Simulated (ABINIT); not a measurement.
Crystal: Ti2C.

```
Ti C
1.0
     1.54070    0.88952    4.81377
    -1.54070    0.88952    4.81377
     0.00000   -1.77905    4.81377
Ti C
2 1
Cartesian
  0.0000 0.0000 10.8960
  0.0000 0.0000 3.5453
  0.0000 0.0000 7.2207
```

The cell comes from a database or a generator and needn't be the stable form of this composition.

- Program: ABINIT 10.8.3 (patched build)
- Task: single point
- Functional: PBE
- Potentials or basis: JTH PAW PBE v2.0
- Cutoff: 517 eV
- k mesh: 10 × 10 × 10
- Occupations: fermi-dirac, width 0.05 eV
- Spin: no spin polarisation

On this cell: pressure 1.0 GPa; largest force 0.051 eV/Å; band gap on the k mesh none (metal or under the smearing width).

The same run follows on a disturbed copy (atoms moved at random, drawn with an rms of 0.05 Å):

```
CELL_PARAMETERS angstrom
1.54070 0.88952 4.81377
-1.54070 0.88952 4.81377
0.00000 -1.77905 4.81377
ATOMIC_POSITIONS crystal
Ti 0.75055 0.74641 0.76767
Ti 0.26102 0.24911 0.22801
C 0.50743 0.50299 0.49578
```

Q: What changes?

A: The energy (extrapolated to zero smearing) moves by +8.4 meV/atom; pressure 1.1 GPa; largest force 0.586 eV/Å; band gap on the k mesh none (metal or under the smearing width).

Forces on the atoms (eV/Å):
```
Ti   0.028  0.582  0.067
Ti  -0.115 -0.447  0.188
C    0.087 -0.135 -0.255
```

Stress tensor (GPa, compression positive):
```
-0.45 -0.20 -0.54
-0.20  2.35 -3.67
-0.54 -3.67  1.45
```

Timing: of two timed runs behind this (PBE single point; inputs of 3 atoms), the shorter took 2.7 min of wall time and the longer 14 min, on one thread of Arm Neoverse V1. Launch command: `abinit run.abi > log 2>&1`. The hosts were shared, so the times are rough.
